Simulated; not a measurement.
## How settings move the results for CsAu

```
Cs Au
1.0
     4.25800    0.00000    0.00000
     0.00000    4.25800    0.00000
     0.00000    0.00000    4.25800
Cs Au
1 1
Direct
  0.50000 0.50000 0.50000
  0.00000 0.00000 0.00000
```

Atom numbers follow the list: Cs1, Au2.

The cell is a measured one (Crystallography Open Database entry 1517937); the temperature and pressure of the measurement aren't taken into account, and nothing was relaxed.

Spin–orbit coupling is left out, though it moves levels of the heavy atoms by tenths of an eV or more.

Level of theory: DFT, PBE, all-electron LAPW, scalar-relativistic.

Sampling and basis: a Γ-centred 10×10×10 k mesh, Fermi–Dirac smearing of 0.05 eV, basis error target 0.5 meV/atom, no spin polarisation. One setting is then changed at a time.

```
basis error target (meV/atom)  free energy less the base's (meV/atom)  P (GPa)  gap on the mesh (eV)  cutoff chosen (eV)
                   0.5 (base)                                     0.0     0.98                 0.972                 133
                            3                                     0.6     0.99                 0.973                 107
                           10                                     2.2     0.99                 0.973                  91
                           30                                     6.7     1.01                 0.973                  78
                          0.1                                    -0.1     0.98                 0.972                 159
```

Cost: 5 timed runs behind this (inputs of 2 atoms) took 7.4 to 29 s of wall time each (median 11 s), on one thread (processor not recorded). The program was a development build.
